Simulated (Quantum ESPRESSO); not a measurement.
# AgBr (Fm-3m) in Quantum ESPRESSO: settings compared, part 3 of 5

Quantum ESPRESSO 7.5. Earlier steps stand in the parts before.

**4. Phonon dispersion, PBEsol**

The input, pw.in:

```
&CONTROL
  calculation = 'scf'
  prefix = 'pwscf'
  outdir = './tmp'
  pseudo_dir = './pseudo'
  tprnfor = .true.
  tstress = .true.
  disk_io = 'low'
/
&SYSTEM
  ibrav = 0
  nat = 2
  ntyp = 2
  ecutwfc = 82
  nbnd = 20
  occupations = 'smearing'
  smearing = 'fd'
  degauss = 0.00367493
/
&ELECTRONS
  conv_thr = 4d-10
  electron_maxstep = 120
  mixing_beta = 0.5
/
ATOMIC_SPECIES
Ag   107.8682 Ag.upf
Br    79.9040 Br.upf
CELL_PARAMETERS angstrom
   0.0000000000    2.8701500000    2.8701500000
   2.8701500000    0.0000000000    2.8701500000
   2.8701500000    2.8701500000    0.0000000000
ATOMIC_POSITIONS angstrom
Ag     0.0000000000    0.0000000000    0.0000000000
Br     2.8701500000    2.8701500000    2.8701500000
K_POINTS automatic
4 4 4 1 1 1
```

The input, relax.in:

```
&CONTROL
  calculation = 'vc-relax'
  prefix = 'pwscf'
  outdir = './tmp'
  pseudo_dir = './pseudo'
  tprnfor = .true.
  tstress = .true.
  disk_io = 'low'
  nstep = 40
  forc_conv_thr = 0.0001
  etot_conv_thr = 1d-06
/
&SYSTEM
  ibrav = 0
  nat = 2
  ntyp = 2
  ecutwfc = 82
  nbnd = 20
  occupations = 'smearing'
  smearing = 'fd'
  degauss = 0.00367493
/
&ELECTRONS
  conv_thr = 4d-10
  electron_maxstep = 120
  mixing_beta = 0.5
/
&IONS
  ion_dynamics = 'bfgs'
/
&CELL
  cell_dynamics = 'bfgs'
  press = 0
  press_conv_thr = 0.2
/
ATOMIC_SPECIES
Ag   107.8682 Ag.upf
Br    79.9040 Br.upf
CELL_PARAMETERS angstrom
   0.0000000000    2.8701500000    2.8701500000
   2.8701500000    0.0000000000    2.8701500000
   2.8701500000    2.8701500000    0.0000000000
ATOMIC_POSITIONS angstrom
Ag     0.0000000000    0.0000000000    0.0000000000
Br     2.8701500000    2.8701500000    2.8701500000
K_POINTS automatic
4 4 4 1 1 1
```

The input, scf2.in:

```
&CONTROL
  calculation = 'scf'
  prefix = 'pwscf'
  outdir = './tmp'
  pseudo_dir = './pseudo'
  tprnfor = .true.
  tstress = .true.
  disk_io = 'low'
/
&SYSTEM
  ibrav = 0
  nat = 2
  ntyp = 2
  ecutwfc = 82
  nbnd = 20
  occupations = 'fixed'
/
&ELECTRONS
  conv_thr = 1d-13
  electron_maxstep = 120
  mixing_beta = 0.5
  startingpot = 'file'
  startingwfc = 'file'
/
ATOMIC_SPECIES
Ag   107.8682 Ag.upf
Br    79.9040 Br.upf
CELL_PARAMETERS angstrom
   0.0000000000    2.8364207369    2.8364207369
   2.8364207369    0.0000000000    2.8364207369
   2.8364207369    2.8364207369    0.0000000000
ATOMIC_POSITIONS angstrom
Ag     0.0000000000    0.0000000000    0.0000000000
Br     2.8364207369    2.8364207369    2.8364207369
K_POINTS automatic
4 4 4 1 1 1
```

The input, ph.in:

```
phonon_bands of AgBr
&INPUTPH
  prefix = 'pwscf'
  outdir = './tmp'
  tr2_ph = 1d-16
  fildyn = 'dyn'
  niter_ph = 60
  alpha_mix(1) = 0.7
  epsil = .true.
  ldisp = .true.
  nq1 = 2
  nq2 = 2
  nq3 = 2
/
```

The input, q2r.in:

```
&INPUT
  fildyn = 'dyn'
  zasr = 'crystal'
  flfrc = 'fc'
/
```

The input, matdyn.in:

```
&INPUT
  asr = 'crystal'
  flfrc = 'fc'
  flfrq = 'freq'
  q_in_cryst_coord = .true.
  flvec = ' '
/
80
 0.0000000000  0.0000000000  0.0000000000
 0.0454545455  0.0000000000  0.0454545455
 0.0909090909  0.0000000000  0.0909090909
 0.1363636364  0.0000000000  0.1363636364
 0.1818181818  0.0000000000  0.1818181818
 0.2272727273  0.0000000000  0.2272727273
 0.2727272727  0.0000000000  0.2727272727
 0.3181818182  0.0000000000  0.3181818182
 0.3636363636  0.0000000000  0.3636363636
 0.4090909091  0.0000000000  0.4090909091
 0.4545454545  0.0000000000  0.4545454545
 0.5000000000  0.0000000000  0.5000000000
 0.5000000000  0.0500000000  0.5500000000
 0.5000000000  0.1000000000  0.6000000000
 0.5000000000  0.1500000000  0.6500000000
 0.5000000000  0.2000000000  0.7000000000
 0.5000000000  0.2500000000  0.7500000000
 0.4687500000  0.2812500000  0.7500000000
 0.4375000000  0.3125000000  0.7500000000
 0.4062500000  0.3437500000  0.7500000000
 0.3750000000  0.3750000000  0.7500000000
 0.3461538462  0.3461538462  0.6923076923
 0.3173076923  0.3173076923  0.6346153846
 0.2884615385  0.2884615385  0.5769230769
 0.2596153846  0.2596153846  0.5192307692
 0.2307692308  0.2307692308  0.4615384615
 0.2019230769  0.2019230769  0.4038461538
 0.1730769231  0.1730769231  0.3461538462
 0.1442307692  0.1442307692  0.2884615385
 0.1153846154  0.1153846154  0.2307692308
 0.0865384615  0.0865384615  0.1730769231
 0.0576923077  0.0576923077  0.1153846154
 0.0288461538  0.0288461538  0.0576923077
 0.0000000000  0.0000000000  0.0000000000
 0.0454545455  0.0454545455  0.0454545455
 0.0909090909  0.0909090909  0.0909090909
 0.1363636364  0.1363636364  0.1363636364
 0.1818181818  0.1818181818  0.1818181818
 0.2272727273  0.2272727273  0.2272727273
 0.2727272727  0.2727272727  0.2727272727
 0.3181818182  0.3181818182  0.3181818182
 0.3636363636  0.3636363636  0.3636363636
 0.4090909091  0.4090909091  0.4090909091
 0.4545454545  0.4545454545  0.4545454545
 0.5000000000  0.5000000000  0.5000000000
 0.5178571429  0.4642857143  0.5178571429
 0.5357142857  0.4285714286  0.5357142857
 0.5535714286  0.3928571429  0.5535714286
 0.5714285714  0.3571428571  0.5714285714
 0.5892857143  0.3214285714  0.5892857143
 0.6071428571  0.2857142857  0.6071428571
 0.6250000000  0.2500000000  0.6250000000
 0.5937500000  0.2500000000  0.6562500000
 0.5625000000  0.2500000000  0.6875000000
 0.5312500000  0.2500000000  0.7187500000
 0.5000000000  0.2500000000  0.7500000000
 0.5000000000  0.2750000000  0.7250000000
 0.5000000000  0.3000000000  0.7000000000
 0.5000000000  0.3250000000  0.6750000000
 0.5000000000  0.3500000000  0.6500000000
 0.5000000000  0.3750000000  0.6250000000
 0.5000000000  0.4000000000  0.6000000000
 0.5000000000  0.4250000000  0.5750000000
 0.5000000000  0.4500000000  0.5500000000
 0.5000000000  0.4750000000  0.5250000000
 0.5000000000  0.5000000000  0.5000000000
 0.4861111111  0.4861111111  0.5277777778
 0.4722222222  0.4722222222  0.5555555556
 0.4583333333  0.4583333333  0.5833333333
 0.4444444444  0.4444444444  0.6111111111
 0.4305555556  0.4305555556  0.6388888889
 0.4166666667  0.4166666667  0.6666666667
 0.4027777778  0.4027777778  0.6944444444
 0.3888888889  0.3888888889  0.7222222222
 0.3750000000  0.3750000000  0.7500000000
 0.6250000000  0.2500000000  0.6250000000
 0.5937500000  0.1875000000  0.5937500000
 0.5625000000  0.1250000000  0.5625000000
 0.5312500000  0.0625000000  0.5312500000
 0.5000000000  0.0000000000  0.5000000000
```

The input, matdyn_dos.in:

```
&INPUT
  asr = 'crystal'
  flfrc = 'fc'
  dos = .true.
  fldos = 'phdos'
  nk1 = 8
  nk2 = 8
  nk3 = 8
  deltaE = 1
  flvec = ' '
  flfrq = ' '
/
```

Potentials or basis: PseudoDojo 0.4.1 SR PBEsol standard.

The run is started by

```
$ OMP_NUM_THREADS=1 pw.x -in pw.in > pw.out
$ OMP_NUM_THREADS=1 pw.x -in relax.in > relax.out
$ OMP_NUM_THREADS=1 pw.x -in scf2.in > scf2.out
$ OMP_NUM_THREADS=1 ph.x -in ph.in > ph.out
$ OMP_NUM_THREADS=1 q2r.x -in q2r.in > q2r.out
$ OMP_NUM_THREADS=1 matdyn.x -in matdyn.in > matdyn.out
$ OMP_NUM_THREADS=1 matdyn.x -in matdyn_dos.in > matdyn_dos.out
```

pw.out:

```text
This program is part of the open-source Quantum ESPRESSO suite
     for quantum simulation of materials; please cite
[... 9 lines left out ...]
     --------------------
     sticks:   dense  smooth     PW     G-vecs:    dense   smooth      PW
     Sum        1333    1333    379                31951    31951    5029

     Using Slab Decomposition

     bravais-lattice index     =            0
     lattice parameter (alat)  =       7.6704  a.u.
     unit-cell volume          =     319.1100 (a.u.)^3
     number of atoms/cell      =            2
     number of atomic types    =            2
     number of electrons       =        26.00
     number of Kohn-Sham states=           20
     kinetic-energy cutoff     =      82.0000  Ry
     charge density cutoff     =     328.0000  Ry
     scf convergence threshold =      4.0E-10
     mixing beta               =       0.5000
     number of iterations used =            8  plain     mixing
     Exchange-correlation= PBESOL
                           (   1   4  10   8   0   0   0)

     celldm(1)=   7.670408  celldm(2)=   0.000000  celldm(3)=   0.000000
     celldm(4)=   0.000000  celldm(5)=   0.000000  celldm(6)=   0.000000

     crystal axes: (cart. coord. in units of alat)
               a(1) = (   0.000000   0.707107   0.707107 )
               a(2) = (   0.707107   0.000000   0.707107 )
               a(3) = (   0.707107   0.707107   0.000000 )

     reciprocal axes: (cart. coord. in units 2 pi/alat)
               b(1) = ( -0.707107  0.707107  0.707107 )
               b(2) = (  0.707107 -0.707107  0.707107 )
               b(3) = (  0.707107  0.707107 -0.707107 )

     PseudoPot. # 1 for Ag read from file:
     Ag.upf
     Pseudo is Norm-conserving + core correction, Zval = 19.0
     Generated using ONCVPSP code by D. R. Hamann
     Using radial grid of 1538 points,  6 beta functions with:
                l(1) =   0
                l(2) =   0
                l(3) =   1
                l(4) =   1
                l(5) =   2
                l(6) =   2

     PseudoPot. # 2 for Br read from file:
     Br.upf
     Pseudo is Norm-conserving + core correction, Zval =  7.0
     Generated using ONCVPSP code by D. R. Hamann
     Using radial grid of 1098 points,  6 beta functions with:
                l(1) =   0
[... 23 lines left out ...]
        k(    4) = (  -0.0883883  -0.0883883   0.2651650), wk =   0.1875000
        k(    5) = (   0.4419417   0.0883883   0.0883883), wk =   0.1875000
        k(    6) = (  -0.0883883  -0.4419417   0.6187184), wk =   0.3750000
        k(    7) = (   0.0883883  -0.2651650   0.4419417), wk =   0.3750000
        k(    8) = (  -0.6187184   0.0883883   0.0883883), wk =   0.1875000
        k(    9) = (   0.2651650   0.2651650   0.2651650), wk =   0.0625000
        k(   10) = (  -0.2651650  -0.2651650   0.7954951), wk =   0.1875000

     Dense  grid:    31951 G-vectors     FFT dimensions: (  45,  45,  45)

     Initial potential from superposition of free atoms

     starting charge      25.9996, renormalised to      26.0000
     Starting wfcs are   14 randomized atomic wfcs +    6 random wfcs

     Self-consistent Calculation

     iteration #  1     ecut=    82.00 Ry     beta= 0.50
     Davidson diagonalization with overlap
     ethr =  1.00E-02,  avg # of iterations =  5.2

     Threshold (ethr) on eigenvalues was too large:
     Diagonalizing with lowered threshold

     Davidson diagonalization with overlap
     ethr =  1.00E-04,  avg # of iterations =  3.7

     total energy              =    -341.25820044 Ry
     estimated scf accuracy    <       0.02555384 Ry
[... 43 lines left out ...]
     iteration #  8     ecut=    82.00 Ry     beta= 0.50
     Davidson diagonalization with overlap
     ethr =  1.61E-12,  avg # of iterations =  2.0

     End of self-consistent calculation

          k = 0.0884 0.0884 0.0884 (  3969 PWs)   bands (ev):

   -81.9615 -45.5071 -45.5068 -45.5068  -6.9370   4.8994   4.8994   4.9344
     5.3449   5.3449   5.8093   6.6426   6.6426   9.4961  16.5663  17.5682
    17.5682  18.9695  18.9695  19.2785

          k = 0.2652 0.2652-0.0884 (  4000 PWs)   bands (ev):

   -81.9615 -45.5079 -45.5072 -45.5070  -6.6908   3.5003   4.1131   4.4728
     5.4665   5.5372   5.9003   6.7626   7.9086  11.7304  14.4191  15.5911
    15.6655  18.9346  20.3439  21.0889

          k =-0.2652-0.2652 0.4419 (  3995 PWs)   bands (ev):
[... 19 lines left out ...]
   -81.9615 -45.5081 -45.5078 -45.5074  -6.4941   3.6850   4.0278   4.2550
     5.5351   5.6674   5.8545   6.1974   6.8094  11.4898  14.6744  15.7507
    16.5228  19.6277  21.2715  23.0065

          k = 0.0884-0.2652 0.4419 (  4001 PWs)   bands (ev):

   -81.9615 -45.5082 -45.5075 -45.5072  -6.5629   3.2846   4.0339   4.2989
     5.4973   5.6198   5.9340   6.5921   7.6316  12.2774  13.5498  15.5189
    16.1235  19.2259  21.8268  22.0599

          k =-0.6187 0.0884 0.0884 (  4006 PWs)   bands (ev):

   -81.9615 -45.5083 -45.5076 -45.5074  -6.5175   3.7057   4.5617   4.7259
     5.3072   5.6843   5.8021   6.1352   6.1628  10.1527  15.0560  16.4510
    18.1974  18.7753  22.5303  23.1978

          k = 0.2652 0.2652 0.2652 (  3984 PWs)   bands (ev):
[... 7 lines left out ...]
   -81.9615 -45.5082 -45.5077 -45.5072  -6.5084   3.2937   4.0357   4.0496
     5.5646   5.6152   5.9286   6.4914   7.6353  12.1347  13.7854  15.7990
    15.9506  19.8177  20.3258  22.5699

     the Fermi energy is     8.7424 ev

!    total energy              =    -341.26656711 Ry
     estimated scf accuracy    <          4.8E-11 Ry
     smearing contrib. (-TS)   =      -0.00000000 Ry
     internal energy E=F+TS    =    -341.26656711 Ry

     The total energy is F=E-TS. E is the sum of the following terms:
     one-electron contribution =    -189.11485760 Ry
     hartree contribution      =     104.17488874 Ry
     xc contribution           =     -56.31337660 Ry
     ewald contribution        =    -200.01322165 Ry

     convergence has been achieved in   8 iterations

     Forces acting on atoms (cartesian axes, Ry/au):

     atom    1 type  1   force =    -0.00000000   -0.00000000    0.00000000
     atom    2 type  2   force =     0.00000000    0.00000000    0.00000000

     Total force =     0.000000     Total SCF correction =     0.000000

     Computing stress (Cartesian axis) and pressure

          total   stress  (Ry/bohr**3)                   (kbar)     P=      -17.36
  -0.00011799  -0.00000000  -0.00000000          -17.36       -0.00       -0.00
  -0.00000000  -0.00011799  -0.00000000           -0.00      -17.36       -0.00
  -0.00000000  -0.00000000  -0.00011799           -0.00       -0.00      -17.36

=------------------------------------------------------------------------------=
   JOB DONE.
=------------------------------------------------------------------------------=
```

Wall time 15 min (1 thread of Intel Xeon 6975P-C (Granite Rapids), shared host); peak memory 0.09 GiB.

What came out:

```yaml
Free_energy: -4643.1769 eV
Relaxed_volume: 22.82 Å³/atom
Relaxed_cell: a = 4.011 Å, b = 4.011 Å, c = 4.011 Å, α = 60.00°, β = 60.00°, γ = 60.00°
Space_group_after_relaxing_to_0.05_Å: Fm-3m (No. 225)
Pressure_after_relaxing: 0.0 GPa
Electronic_dielectric_tensor_diagonal: 6.57
Born_charges_mean_of_the_diagonal: Ag +1.51; Br -1.51 e
Highest_phonon_frequency_LO-TO_splitting_left_out: 134 cm⁻¹
Zero-point_energy: 0.014 eV/atom
```

The path:
```csv
step,energy change (eV),largest force (eV/Å),pressure (GPa),volume (Å³)
1,0.0000,0.0000,-1.74,47.29
2,-0.0040,0.0000,-1.33,46.87
3,-0.0079,0.0000,-0.69,46.25
4,-0.0092,0.0000,0.04,45.61
5,-0.0092,0.0000,0.00,45.64
```

Final structure:
```
Ag Br
1.0
     0.00000    2.83642    2.83642
     2.83642    0.00000    2.83642
     2.83642    2.83642    0.00000
Ag Br
1 1
Direct
  0.00000 0.00000 0.00000
  0.50000 0.50000 0.50000
```

Phonon frequencies in cm⁻¹ (negative: imaginary):
```csv
q point,frequencies
"(0.000, 0.000, 0.000)",0 0 0 86 86 124
"(0.318, 0.000, 0.318)",20 20 71 102 102 115
"(0.500, 0.150, 0.650)",27 39 50 101 114 128
"(0.346, 0.346, 0.692)",28 36 68 89 116 121
"(0.144, 0.144, 0.288)",13 33 65 69 93 122
"(0.091, 0.091, 0.091)",10 10 27 84 84 125
"(0.409, 0.409, 0.409)",36 36 65 65 91 132
"(0.589, 0.321, 0.589)",29 39 69 86 108 125
"(0.500, 0.275, 0.725)",34 34 66 91 119 121
"(0.500, 0.450, 0.550)",37 40 66 66 94 132
"(0.431, 0.431, 0.639)",32 40 72 79 100 127
"(0.562, 0.125, 0.562)",23 36 40 107 112 132
```

Electronic dielectric tensor:
```
6.57 0.00 0.00
0.00 6.57 0.00
0.00 0.00 6.57
```

Born effective charge tensors (e):
atom 1, Ag
```
1.51 0.00 0.00
0.00 1.51 0.00
0.00 0.00 1.51
```
atom 2, Br
```
-1.51  0.00  0.00
 0.00 -1.51  0.00
 0.00  0.00 -1.51
```

Phonon frequencies at the corners of the path (cm⁻¹, interpolated; i marks imaginary ones):
```csv
point,frequencies
Γ,0 0 0 86 86 124
X,22 22 41 111 111 134
W,34 34 65 92 120 120
K,25 38 59 96 115 125
L,38 38 62 62 95 133
U,25 38 59 96 115 125
```

Phonon states per cell in windows of 10 cm⁻¹ (negative: imaginary):
| from (cm⁻¹) | total | Ag | Br |
| --- | --- | --- | --- |
| 0 | 0.01 | 0.00 | 0.00 |
| 10 | 0.15 | 0.08 | 0.06 |
| 20 | 0.66 | 0.40 | 0.26 |
| 30 | 0.70 | 0.41 | 0.29 |
| 40 | 0.54 | 0.27 | 0.27 |
| 50 | 0.21 | 0.16 | 0.05 |
| 60 | 0.67 | 0.54 | 0.14 |
| 70 | 0.26 | 0.17 | 0.08 |
| 80 | 0.57 | 0.32 | 0.25 |
| 90 | 0.59 | 0.29 | 0.30 |
| 100 | 0.42 | 0.16 | 0.26 |
| 110 | 0.29 | 0.07 | 0.22 |
| 120 | 0.87 | 0.12 | 0.75 |
| 130 | 0.05 | 0.00 | 0.05 |

Harmonic thermodynamics per atom at this volume (zero-point energy 13.5 meV, Debye temperature from the second moment 150 K):
```tsv
T (K)	free energy (meV)	entropy (k_B)	heat capacity Cv (k_B)
50	10.4	1.78	2.07
100	-1.2	3.46	2.70
200	-40.3	5.42	2.92
298.15	-91.5	6.60	2.96
500	-220.8	8.14	2.99
800	-450.7	9.54	2.99
```

Caveat: the mesh is thin for the dielectric tensor, Born charges and intensities, which usually come out too large; the q mesh is small, so phonon branches between its points and thermal values are rough.

(Part 3 of 5 ends here.)
